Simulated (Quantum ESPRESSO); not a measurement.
A calculation with Quantum ESPRESSO 7.5 of ZrGeSe (native input, structure typed inline):

The input pw.in:

```
&CONTROL
  calculation = 'scf'
  prefix = 'pwscf'
  outdir = './tmp'
  pseudo_dir = './pseudo'
  tprnfor = .true.
  tstress = .true.
  disk_io = 'nowf'
/
&SYSTEM
  ibrav = 0
  nat = 6
  ntyp = 3
  ecutwfc = 55
  ecutrho = 440
  nbnd = 43
  occupations = 'smearing'
  smearing = 'fd'
  degauss = 0.00367493
/
&ELECTRONS
  conv_thr = 1.2d-09
  electron_maxstep = 120
  mixing_beta = 0.5
/
ATOMIC_SPECIES
Zr    91.2240 Zr_pbe_v1.uspp.F.UPF
Se    78.9710 Se_pbe_v1.uspp.F.UPF
Ge    72.6300 ge_pbe_v1.4.uspp.F.UPF
CELL_PARAMETERS angstrom
   3.6900000000    0.0000000000    0.0000000000
   0.0000000000    3.6900000000    0.0000000000
   0.0000000000    0.0000000000    8.2400000000
ATOMIC_POSITIONS crystal
Zr     0.5000000000    0.0000000000    0.7320000000
Zr     0.0000000000    0.5000000000    0.2680000000
Se     0.5000000000    0.0000000000    0.3820000000
Se     0.0000000000    0.5000000000    0.6180000000
Ge     0.5000000000    0.5000000000    0.0000000000
Ge     0.0000000000    0.0000000000    0.0000000000
K_POINTS automatic
7 7 4 0 0 0
```

Potentials or basis: SSSP 1.3 efficiency PBE.

Launch:

```bash
$ OMP_NUM_THREADS=1 pw.x -in pw.in > pw.out
```

Problem. Write the same calculation in another form: ASE script, structure from a CIF.

Solution. As run:

run.py

```python
import numpy as np
from ase.calculators.espresso import Espresso, EspressoProfile
import spglib
from ase import Atoms
from ase.io import read

atoms = read('ZrGeSe.cif')
cell, pos, num = spglib.standardize_cell((atoms.cell[:], atoms.get_scaled_positions(), atoms.numbers), to_primitive=True, symprec=1e-4)
atoms = Atoms(numbers=num, cell=cell, scaled_positions=pos, pbc=True)

input_data = {
    'control': {'calculation': 'scf', 'prefix': 'pwscf', 'outdir': './tmp', 'tprnfor': True, 'tstress': True, 'disk_io': 'nowf'},
    'system': {'ecutwfc': 55.0, 'ecutrho': 440.0, 'nbnd': 43, 'occupations': 'smearing', 'smearing': 'fd', 'degauss': 0.00367493},
    'electrons': {'conv_thr': 1.2e-09, 'electron_maxstep': 120, 'mixing_beta': 0.5},
}
pseudopotentials = {'Se': 'Se_pbe_v1.uspp.F.UPF', 'Ge': 'ge_pbe_v1.4.uspp.F.UPF', 'Zr': 'Zr_pbe_v1.uspp.F.UPF'}
profile = EspressoProfile(command='pw.x', pseudo_dir='pseudo')
dft = Espresso(profile=profile, input_data=input_data, pseudopotentials=pseudopotentials, kpts=(7, 7, 4), koffset=(0, 0, 0))
atoms.calc = dft

print(f'energy {atoms.get_potential_energy():.8f} eV')
print('forces (eV/A)')
print(np.round(atoms.get_forces(), 6))
print('stress (eV/A^3, Voigt)')
print(np.round(atoms.get_stress(), 8))
print(f'Fermi level {dft.get_fermi_level():.4f} eV')
```

Contents of ZrGeSe.cif:

```cif
data_ZrGeSe
_cell_length_a 3.69000000
_cell_length_b 3.69000000
_cell_length_c 8.24000000
_cell_angle_alpha 90.00000000
_cell_angle_beta 90.00000000
_cell_angle_gamma 90.00000000
_space_group_name_H-M_alt 'P4/nmm'
_space_group_name_Hall 'P 4ab 2ab -1ab'
_space_group_IT_number 129
loop_
_space_group_symop_operation_xyz
'x,y,z'
'-y+1/2,x+1/2,z'
'-x,-y,z'
'y+1/2,-x+1/2,z'
'x+1/2,-y+1/2,-z'
'-y,-x,-z'
'-x+1/2,y+1/2,-z'
'y,x,-z'
'-x+1/2,-y+1/2,-z'
'y,-x,-z'
'x+1/2,y+1/2,-z'
'-y,x,-z'
'-x,y,z'
'y+1/2,x+1/2,z'
'x,-y,z'
'-y+1/2,-x+1/2,z'
loop_
_atom_site_label
_atom_site_type_symbol
_atom_site_symmetry_multiplicity
_atom_site_Wyckoff_symbol
_atom_site_fract_x
_atom_site_fract_y
_atom_site_fract_z
_atom_site_occupancy
Zr1 Zr 2 c 0.5000000000 0.0000000000 0.7320000000 1
Se1 Se 2 c 0.5000000000 0.0000000000 0.3820000000 1
Ge1 Ge 2 a 0.5000000000 0.5000000000 0.0000000000 1
```

Potentials or basis: SSSP 1.3 efficiency PBE.

The run is started by

```sh
$ OMP_NUM_THREADS=1 python run.py
```

Both were run:

|  | native input, structure typed inline | ASE script, structure from a CIF |
| --- | --- | --- |
| Pressure | 4.3 GPa | 4.3 GPa |
| Largest force | 0.459 eV/Å | 0.459 eV/Å |
| Band gap on the k mesh | none (metal or under the smearing width) | none (metal or under the smearing width) |

Keys that steer only the numerical path or the files written may differ.

Run times: of two timed runs behind this (PBE single point; inputs of 6 atoms), the shorter needed 3.2 min of wall time and the longer 3.3 min, on one thread of Arm Neoverse V1. The hosts were shared with other jobs.
